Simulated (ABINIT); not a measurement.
# SnS (Pnma) in ABINIT: notebook

The runs below take SnS through band structure, with LDA, PBEsol.

All numbers are computed with ABINIT 10.8.3 (patched build); they aren't measurements. Logs are shortened: lines on timing, memory, paths and dates and some standing lists are left out, and cuts for length are marked. The log counts tension as positive stress, the text compression.

**The experiment to reproduce.**

“Linear dichroism of the optical properties of SnS and SnSe van der Waals crystals”, 2024, arxiv:2409.17412 reports, for a bulk crystal of SnS at 20 K: band gap 1.16 eV (indirect).

The results are compared with them further down.

**1. The structure**

The structure is orthorhombic, space group Pnma (No. 62). The conventional cell has a = 11.200 Å, b = 3.987 Å, c = 4.334 Å, α = 90.00°, β = 90.00°, γ = 90.00°. Around Sn (site symmetry m) lie 3 S at 2.63 to 2.67 Å. S (site symmetry m) has 3 Sn at 2.63 to 2.67 Å as nearest neighbours.

**2. Band structure, LDA**

The input, run.abi:

```
# Datasets: ground state, then fixed potential
ndtset 2

# Pseudopotentials
pp_dirpath "./"
pseudos "Sn.LDA_PW-JTH.xml, S.LDA_PW-JTH.xml"

# Structure
acell 21.1649325958 7.5343380589 8.1900730241
rprim
     1.0000000000     0.0000000000     0.0000000000
     0.0000000000     1.0000000000     0.0000000000
     0.0000000000     0.0000000000     1.0000000000
ntypat 2
znucl 50 16
natom 8
typat 1 1 1 1 2 2 2 2
xcart
    18.6378396439     5.6507535442     7.2089022758
    13.1095592498     1.8835845147     3.1138657638
     8.0553733460     5.6507535442     5.0762072604
     2.5270929519     1.8835845147     0.9811707483
     3.1578079433     5.6507535442     4.2645710237
     7.4246583546     1.8835845147     0.1695345116
    13.7402742412     5.6507535442     8.0205385125
    18.0071246525     1.8835845147     3.9255020005
chkprim 0
chksymtnons 0
tolsym 1.0e-6

# Plane-wave basis
ecut 22.0
pawecutdg 44.0

# Exchange and correlation
ixc 7

# Bands and occupations
occopt 3
tsmear 0.05 eV

# SCF cycle
nstep 100

# Output
iomode 3
prtwf 0
prteig 0
prtebands 0
prtden1 1

# Dataset 1
kptopt1 1
ngkpt1 3 6 5
nshiftk1 1
shiftk1 0.0 0.0 0.0
nband1 48
tolvrs1 1.0e-9

# Dataset 2: bands along G-X-S-Y-G-Z-U-R-T-Z
iscf2 -2
getden2 1
nband2 54
nbdbuf2 4
tolwfr2 1.0e-11
kptopt2 -9
ndivsm2 5
prteig2 1
kptbounds2
     0.0000000000     0.0000000000     0.0000000000
     0.0000000000     0.5000000000     0.0000000000
     0.0000000000     0.5000000000     0.5000000000
     0.0000000000     0.0000000000     0.5000000000
     0.0000000000     0.0000000000     0.0000000000
     0.5000000000     0.0000000000     0.0000000000
     0.5000000000     0.5000000000     0.0000000000
     0.5000000000     0.5000000000     0.5000000000
     0.5000000000     0.0000000000     0.5000000000
     0.5000000000     0.0000000000     0.0000000000
```

Potentials or basis: JTH PAW LDA v2.0.

Run with:

```console
$ abinit run.abi > log 2>&1
```

run.abo:

```text
.Version 10.8.3 of ABINIT
 DATASET    1 : space group Pn m a (# 62); Bravais oP (primitive ortho.)
================================================================================
 Values of the parameters that define the memory need for DATASET  1.
     intxc =       0    ionmov =       0      iscf =      17    lmnmax =      18
     lnmax =       6     mgfft =      90  mpssoang =       3    mqgrid =    6320
     natom =       8  nloc_mem =       2    nspden =       1   nspinor =       1
    nsppol =       1      nsym =       8    n1xccc =       1    ntypat =       2
    occopt =       3   xclevel =       1
       mpw =        6470          nfft =      103680          nkpt =          24
 PAW method is used; the additional fine FFT grid is defined by:
   mgfftf=       128    nfftf =    307200
================================================================================
================================================================================

 DATASET    2 : space group Pn m a (# 62); Bravais oP (primitive ortho.)
================================================================================
 Values of the parameters that define the memory need for DATASET  2.
     intxc =       0    ionmov =       0      iscf =      -2    lmnmax =      18
     lnmax =       6     mgfft =      90  mpssoang =       3    mqgrid =    6320
     natom =       8  nloc_mem =       2    nspden =       1   nspinor =       1
    nsppol =       1      nsym =       8    n1xccc =       1    ntypat =       2
    occopt =       3   xclevel =       1
       mpw =        6472          nfft =      103680          nkpt =         114
 PAW method is used; the additional fine FFT grid is defined by:
   mgfftf=       128    nfftf =    307200
================================================================================
================================================================================

--------------------------------------------------------------------------------
------------- Echo of variables that govern the present computation ------------
--------------------------------------------------------------------------------
 -outvars: echo values of preprocessed input variables --------
            acell      2.1164932596E+01  7.5343380589E+00  8.1900730241E+00 Bohr
              amu      1.18710000E+02  3.20660000E+01
          chkprim           0
      chksymtnons           0
             ecut      2.20000000E+01 Hartree
           getden1          0
           getden2          1
             iscf1         17
             iscf2         -2
                       outvar_i_n : Printing only first  50 k-points.
              ixc           7
           jdtset        1    2
                       outvar_i_n : Printing only first  50 k-points.
           kptopt1          1
           kptopt2         -9
         kptrlatt        3    0    0      0    6    0      0    0    5
          kptrlen1     4.09503651E+01
          kptrlen2     3.00000000E+01
            natom           8
            nband1         48
            nband2         54
           nbdbuf1          0
           nbdbuf2          4
           ndtset           2
           ndivsm1          0
           ndivsm2          5
            ngfft          90      32      36
          ngfftdg         128      48      50
             nkpt1         24
             nkpt2        114
            nstep         100
             nsym           8
           ntypat           2
           occopt           3
        pawecutdg      4.40000000E+01 Hartree
        prtebands           0
           prteig1          0
           prteig2          1
            prtwf           0
           shiftk1     0.00000000E+00  0.00000000E+00  0.00000000E+00
           shiftk2     5.00000000E-01  5.00000000E-01  5.00000000E-01
          spgroup          62
           tolsym      1.00000000E-06
           tolvrs1     1.00000000E-09
           tolvrs2     0.00000000E+00
           tolwfr1     0.00000000E+00
           tolwfr2     1.00000000E-11
           tsmear      1.83746611E-03 Hartree
            typat      1  1  1  1  2  2  2  2
           useylm           1
                       outvars : Printing only first  50 k-points.
           xangst      9.8627199933E+00  2.9902499980E+00  3.8147867974E+00
                       6.9372799953E+00  9.9674999933E-01  1.6477867989E+00
                       4.2627199971E+00  2.9902499980E+00  2.6862131982E+00
                       1.3372799991E+00  9.9674999933E-01  5.1921319967E-01
[... 2251 lines left out ...]
 -5.7295E-01 -5.7295E-01 -3.0234E-01 -3.0234E-01 -2.4935E-01 -2.4935E-01
 -5.7366E-02 -5.7366E-02  2.2327E-02  2.2327E-02  4.0668E-02  4.0668E-02
  7.6844E-02  7.6844E-02  8.9169E-02  8.9169E-02  1.1712E-01  1.1712E-01
  1.2348E-01  1.2348E-01  1.7748E-01  1.7748E-01  2.9465E-01  2.9465E-01
  2.9615E-01  2.9615E-01  3.4597E-01  3.4597E-01  3.4671E-01  3.4671E-01
  3.8213E-01  3.8213E-01  4.1648E-01  4.1648E-01  4.1710E-01  4.1710E-01

--- !ResultsGS
iteration_state: {dtset: 2, }
comment   : Summary of ground state results
lattice_vectors:
- [ 21.1649326,   0.0000000,   0.0000000, ]
- [  0.0000000,   7.5343381,   0.0000000, ]
- [  0.0000000,   0.0000000,   8.1900730, ]
lattice_lengths: [  21.16493,    7.53434,    8.19007, ]
lattice_angles: [ 90.000,  90.000,  90.000, ] # degrees, (23, 13, 12)
lattice_volume:   1.3060198E+03
convergence: {deltae:  0.000E+00, res2:  0.000E+00, residm:  9.998E-12, diffor:  0.000E+00, }
etotal    :  -3.21083691E+02
entropy   :   0.00000000E+00
fermie    :   2.11637715E-01
cartesian_stress_tensor: null
pressure_GPa: null
xred      :
- [  8.8060E-01,   7.5000E-01,   8.8020E-01, Sn]
- [  6.1940E-01,   2.5000E-01,   3.8020E-01, Sn]
- [  3.8060E-01,   7.5000E-01,   6.1980E-01, Sn]
- [  1.1940E-01,   2.5000E-01,   1.1980E-01, Sn]
- [  1.4920E-01,   7.5000E-01,   5.2070E-01,  S]
- [  3.5080E-01,   2.5000E-01,   2.0700E-02,  S]
- [  6.4920E-01,   7.5000E-01,   9.7930E-01,  S]
- [  8.5080E-01,   2.5000E-01,   4.7930E-01,  S]
cartesian_forces: null
force_length_stats: {min: null, max: null, mean: null, }
...

 Integrated electronic density in atomic spheres:
 ------------------------------------------------
 Atom  Sphere_radius  Integrated_density
    1        2.51086         11.84094452
    2        2.51086         11.84094452
    3        2.51086         11.84094452
    4        2.51086         11.84094452
    5        1.90380          3.53883152
    6        1.90380          3.53883152
    7        1.90380          3.53883152
    8        1.90380          3.53883152

================================================================================

 ----iterations are completed or convergence reached----

 Mean square residual over all n,k,spin=   57.246E-13; max=  99.976E-13
 reduced coordinates (array xred) for    8 atoms
       0.880600000002      0.750000000000      0.880200000001
       0.619399999998      0.250000000000      0.380200000001
       0.380600000002      0.750000000000      0.619800000005
       0.119399999998      0.250000000000      0.119800000005
       0.149200000000      0.750000000000      0.520700000003
       0.350800000000      0.250000000000      0.020700000003
       0.649200000000      0.750000000000      0.979300000003
       0.850800000000      0.250000000000      0.479300000003

 cartesian coordinates (angstrom) at end:
    1      9.86271999332538     2.99024999797815     3.81478679740537
    2      6.93727999527046     0.99674999932605     1.64778679888292
    3      4.26271999712677     2.99024999797815     2.68621319818844
    4      1.33727999907185     0.99674999932605     0.51921319966599
    5      1.67103999886918     2.99024999797815     2.25671379847511
    6      3.92895999732943     0.99674999932605     0.08971379995266
    7      7.27103999506779     2.99024999797815     4.24428619711870
    8      9.52895999352805     0.99674999932605     2.07728619859625
 length scales= 21.164932595800  7.534338058900  8.190073024100 bohr
              = 11.199999992397  3.986999997304  4.333999997045 angstroms
 Eigenvalues (hartree) for nkpt= 114  k points:
 kpt#   1, nband= 54, wtk=  1.00000, kpt=  0.0000  0.0000  0.0000 (reduced coord)
  -0.57719   -0.57645   -0.57633   -0.57599   -0.57590   -0.57570   -0.57569   -0.57559
  -0.57549   -0.57546   -0.57545   -0.57498   -0.57485   -0.57471   -0.57392   -0.57390
  -0.57344   -0.57339   -0.57321   -0.57274   -0.30738   -0.29520   -0.25988   -0.24086
  -0.06900   -0.03044   -0.00589    0.02577    0.02594    0.06710    0.07097    0.07335
   0.08370    0.08580    0.11233    0.12316    0.13159    0.15567    0.17164    0.18035
   0.23075    0.30492    0.30595    0.30801    0.32048    0.33445    0.34924    0.37942
   0.38109    0.39105    0.40385    0.42696    0.43134    0.43781
 kpt#   2, nband= 54, wtk=  1.00000, kpt=  0.0000  0.0357  0.0000 (reduced coord)
  -0.57717   -0.57644   -0.57632   -0.57598   -0.57590   -0.57572   -0.57572   -0.57557
  -0.57550   -0.57545   -0.57544   -0.57500   -0.57484   -0.57471   -0.57392   -0.57390
  -0.57345   -0.57339   -0.57321   -0.57274   -0.30708   -0.29492   -0.25972   -0.24082
  -0.06940   -0.03123   -0.00578    0.02402    0.02543    0.06743    0.06955    0.07521
   0.08396    0.08555    0.11292    0.12328    0.13154    0.15665    0.17165    0.18022
   0.23119    0.30585    0.30714    0.30852    0.31720    0.33383    0.34936    0.37699
   0.37728    0.39203    0.40596    0.42793    0.42952    0.43788
 kpt#   3, nband= 54, wtk=  1.00000, kpt=  0.0000  0.0714  0.0000 (reduced coord)
[... 881 lines left out ...]
  -0.57547   -0.57547   -0.57525   -0.57525   -0.57481   -0.57481   -0.57387   -0.57387
  -0.57345   -0.57345   -0.57295   -0.57295   -0.30209   -0.30209   -0.24936   -0.24936
  -0.05817   -0.05817    0.02021    0.02021    0.04183    0.04183    0.07717    0.07717
   0.08933    0.08933    0.11909    0.11909    0.12361    0.12361    0.17718    0.17718
   0.29289    0.29289    0.29787    0.29787    0.34495    0.34495    0.34520    0.34520
   0.38195    0.38195    0.41482    0.41482    0.41800    0.41800
 kpt# 114, nband= 54, wtk=  1.00000, kpt=  0.5000  0.0000  0.0000 (reduced coord)
  -0.57691   -0.57691   -0.57611   -0.57611   -0.57585   -0.57585   -0.57553   -0.57553
  -0.57547   -0.57547   -0.57525   -0.57525   -0.57481   -0.57481   -0.57387   -0.57387
  -0.57344   -0.57344   -0.57295   -0.57295   -0.30234   -0.30234   -0.24935   -0.24935
  -0.05737   -0.05737    0.02233    0.02233    0.04067    0.04067    0.07684    0.07684
   0.08917    0.08917    0.11712    0.11712    0.12348    0.12348    0.17748    0.17748
   0.29465    0.29465    0.29615    0.29615    0.34597    0.34597    0.34671    0.34671
   0.38213    0.38213    0.41648    0.41648    0.41710    0.41710

== END DATASET(S) ==============================================================
================================================================================

 -outvars: echo values of variables after computation  --------
            acell      2.1164932596E+01  7.5343380589E+00  8.1900730241E+00 Bohr
           etotal1    -3.2108369099E+02
            fcart1    -3.9635185610E-04  6.7009334515E-30 -8.7783602923E-04
                       3.9635185610E-04 -6.7009334515E-30 -8.7783602923E-04
                      -3.9635185610E-04  6.7009334515E-30  8.7783602923E-04
                       3.9635185610E-04 -6.7009334515E-30  8.7783602923E-04
                      -1.8082140309E-04 -1.3401866903E-29 -5.8346774774E-04
                       1.8082140309E-04  6.7009334515E-30 -5.8346774774E-04
                      -1.8082140309E-04 -6.7009334515E-30  5.8346774774E-04
                       1.8082140309E-04  1.3401866903E-29  5.8346774774E-04
           strten1     7.3969827065E-05  8.3602581200E-05  8.0990833969E-05
                       0.0000000000E+00  0.0000000000E+00  0.0000000000E+00
           xangst      9.8627199933E+00  2.9902499980E+00  3.8147867974E+00
                       6.9372799953E+00  9.9674999933E-01  1.6477867989E+00
                       4.2627199971E+00  2.9902499980E+00  2.6862131982E+00
                       1.3372799991E+00  9.9674999933E-01  5.1921319967E-01
                       1.6710399989E+00  2.9902499980E+00  2.2567137985E+00
                       3.9289599973E+00  9.9674999933E-01  8.9713799953E-02
                       7.2710399951E+00  2.9902499980E+00  4.2442861971E+00
                       9.5289599935E+00  9.9674999933E-01  2.0772861986E+00
             xred      8.8060000000E-01  7.5000000000E-01  8.8020000000E-01
                       6.1940000000E-01  2.5000000000E-01  3.8020000000E-01
                       3.8060000000E-01  7.5000000000E-01  6.1980000000E-01
                       1.1940000000E-01  2.5000000000E-01  1.1980000000E-01
                       1.4920000000E-01  7.5000000000E-01  5.2070000000E-01
                       3.5080000000E-01  2.5000000000E-01  2.0700000003E-02
                       6.4920000000E-01  7.5000000000E-01  9.7930000000E-01
                       8.5080000000E-01  2.5000000000E-01  4.7930000000E-01
 Calculation completed.
```

Run time: 27 min. Hardware: 1 thread of Arm Neoverse V1, shared host; peak memory 0.75 GiB.

Results:

```
Free energy                                           : -8737.1323 eV
Pressure                                              : -2.3 GPa
Largest force                                         : 0.050 eV/Å
Band gap on the k mesh                                : 0.81 eV, indirect (least direct gap 0.92 eV)
Band gap along the path                               : 0.74 eV, indirect (least direct gap 0.86 eV)
Valence electrons inside the program's atomic spheres : Sn 11.84; S 3.54
```

Forces on the atoms (eV/Å):
```
Sn  -0.020  0.000 -0.045
Sn   0.020  0.000 -0.045
Sn  -0.020  0.000  0.045
Sn   0.020  0.000  0.045
S   -0.009  0.000 -0.030
S    0.009  0.000 -0.030
S   -0.009  0.000  0.030
S    0.009  0.000  0.030
```

Levels at the corners of the path, in eV from the valence-band top:
| point | band 37 | band 38 | band 39 | band 40 | band 41 | band 42 | band 43 | band 44 |
| --- | --- | --- | --- | --- | --- | --- | --- | --- |
| Γ | -1.82 | -1.16 | -0.73 | -0.49 | 0.88 | 2.90 | 2.93 | 2.99 |
| X | -0.99 | -0.99 | -0.89 | -0.89 | 1.24 | 1.24 | 1.61 | 1.61 |
| S | -2.36 | -2.36 | -1.41 | -1.41 | 2.78 | 2.78 | 2.99 | 2.99 |
| Y | -0.94 | -0.94 | -0.10 | -0.10 | 1.44 | 1.44 | 1.95 | 1.95 |
| Γ | -1.82 | -1.16 | -0.73 | -0.49 | 0.88 | 2.90 | 2.93 | 2.99 |
| Z | -2.04 | -2.04 | -0.57 | -0.57 | 2.62 | 2.62 | 2.66 | 2.66 |
| U | -1.06 | -1.06 | -1.06 | -1.06 | 1.61 | 1.61 | 1.61 | 1.61 |
| R | -1.60 | -1.60 | -1.60 | -1.60 | 2.63 | 2.63 | 2.63 | 2.63 |
| T | -0.72 | -0.72 | -0.06 | -0.06 | 1.40 | 1.40 | 1.90 | 1.90 |
| Z | -2.04 | -2.04 | -0.57 | -0.57 | 2.62 | 2.62 | 2.66 | 2.66 |

Caveat: spin-orbit coupling is left out, which moves the levels of the heavy elements.

**3. Band structure, PBEsol**

run.abi: that of step 2 with these lines changed.

```diff
@@ -5,3 +5,3 @@
 pp_dirpath "./"
-pseudos "Sn.LDA_PW-JTH.xml, S.LDA_PW-JTH.xml"
+pseudos "Sn.GGA_PBE-JTH.xml, S.GGA_PBE-JTH.xml"
 
@@ -33,5 +33,6 @@
 pawecutdg 44.0
+pawxcdev 0
 
 # Exchange and correlation
-ixc 7
+ixc -116133
 
@@ -53,3 +54,3 @@
 kptopt1 1
-ngkpt1 3 6 5
+ngkpt1 2 5 4
 nshiftk1 1
```

Potentials or basis: JTH PAW PBE v2.0.

Run with:

```console
$ abinit run.abi > log 2>&1
```

Wall time 26 min (1 thread of Arm Neoverse V1, shared host); peak memory 0.78 GiB.

It converged, with:

| Quantity | Value |
| --- | --- |
| Free energy | -8713.3953 eV |
| Pressure | -0.8 GPa |
| Largest force | 0.050 eV/Å |
| Band gap on the k mesh | 0.93 eV, indirect (least direct gap 1.39 eV) |
| Band gap along the path | 0.72 eV, indirect (least direct gap 0.85 eV) |
| Valence electrons inside the program's atomic spheres | Sn 11.82; S 3.53 |

Forces in eV/Å, atoms in the order of the input:
```
Sn   0.031  0.000  0.031
Sn  -0.031  0.000  0.031
Sn   0.031  0.000 -0.031
Sn  -0.031  0.000 -0.031
S   -0.042  0.000  0.028
S    0.042  0.000  0.028
S   -0.042  0.000 -0.028
S    0.042  0.000 -0.028
```

Stress tensor (GPa, compression positive):
```
-0.55  0.00  0.00
 0.00 -0.81  0.00
 0.00  0.00 -1.01
```

Levels at the corners of the path, in eV from the valence-band top:
| point | band 37 | band 38 | band 39 | band 40 | band 41 | band 42 | band 43 | band 44 |
| --- | --- | --- | --- | --- | --- | --- | --- | --- |
| Γ | -1.89 | -1.19 | -0.78 | -0.53 | 0.87 | 2.84 | 2.88 | 2.98 |
| X | -1.03 | -1.03 | -0.92 | -0.92 | 1.20 | 1.20 | 1.62 | 1.62 |
| S | -2.41 | -2.41 | -1.46 | -1.46 | 2.76 | 2.76 | 2.96 | 2.96 |
| Y | -0.99 | -0.99 | -0.11 | -0.11 | 1.44 | 1.44 | 1.94 | 1.94 |
| Γ | -1.89 | -1.19 | -0.78 | -0.53 | 0.87 | 2.84 | 2.88 | 2.98 |
| Z | -2.11 | -2.11 | -0.61 | -0.61 | 2.58 | 2.58 | 2.65 | 2.65 |
| U | -1.09 | -1.09 | -1.09 | -1.09 | 1.59 | 1.59 | 1.59 | 1.59 |
| R | -1.65 | -1.65 | -1.65 | -1.65 | 2.59 | 2.59 | 2.59 | 2.59 |
| T | -0.77 | -0.77 | -0.06 | -0.06 | 1.39 | 1.39 | 1.88 | 1.88 |
| Z | -2.11 | -2.11 | -0.61 | -0.61 | 2.58 | 2.58 | 2.65 | 2.65 |

Caveat: the PAW data sets were made with another functional, which shifts forces and pressure a little; spin-orbit coupling is left out, which moves the levels of the heavy elements; the mesh misses the band edges, which the band path finds closer together.

**4. Against experiment**

Step 2. A measured gap of SnS is 1.16 eV (indirect; 20 K; “Linear dichroism of the optical properties of SnS and SnSe van der Waals crystals”, 2024, arxiv:2409.17412); the calculated 0.74 eV misses it by -0.42 eV. 2 values of this kind are on record (1.09 to 1.16 eV); this one was drawn at random. Spin-orbit coupling on Sn is left out. The value is that of LDA, without temperature or zero-point motion. Semilocal functionals fall short of measured gaps as a rule.

Step 3. A measured gap of SnS is 1.16 eV (indirect; 20 K; “Linear dichroism of the optical properties of SnS and SnSe van der Waals crystals”, 2024, arxiv:2409.17412); the calculated 0.72 eV misses it by -0.44 eV. 2 values of this kind are on record (1.09 to 1.16 eV); this one was drawn at random. Spin-orbit coupling on Sn is left out. The value is that of PBEsol, without temperature or zero-point motion. Semilocal functionals fall short of measured gaps as a rule.
